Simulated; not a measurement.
Crystal: NaBi.

```
CELL_PARAMETERS angstrom
3.40520 0.00000 0.00000
0.00000 3.40520 0.00000
0.00000 0.00000 4.86714
ATOMIC_POSITIONS crystal
Bi 0.00000 0.00000 0.00000
Na 0.50000 0.50000 0.50000
```

The cell is a database's computed one.

Base run:

```yaml
Program: an electronic-structure code
Functional: BLYP
Potentials_or_basis: all-electron LAPW, scalar-relativistic
Cutoff: 163 eV (chosen from the basis error)
Basis_error_allowed: 0.001 eV/atom
k_mesh: 8 × 8 × 6
Occupations: fermi-dirac, width 0.05 eV
Spin: no spin polarisation
```

Its results: pressure 2.6 GPa.

**Question.** The run is repeated on the same cell with these changes: functional from BLYP to PBEsol. What comes out?

**Answer.** Pressure -0.6 GPa.

PBEsol binds more tightly than BLYP, so the same cell stands under less pressure.

Wall times with 2 atoms in the input: BLYP band structure, 15 s; PBEsol band structure, 15 s. They ran on one thread of Arm Neoverse V2. The times give a sense of scale, and aren't a controlled comparison. The hosts were shared, and the program was a development build.
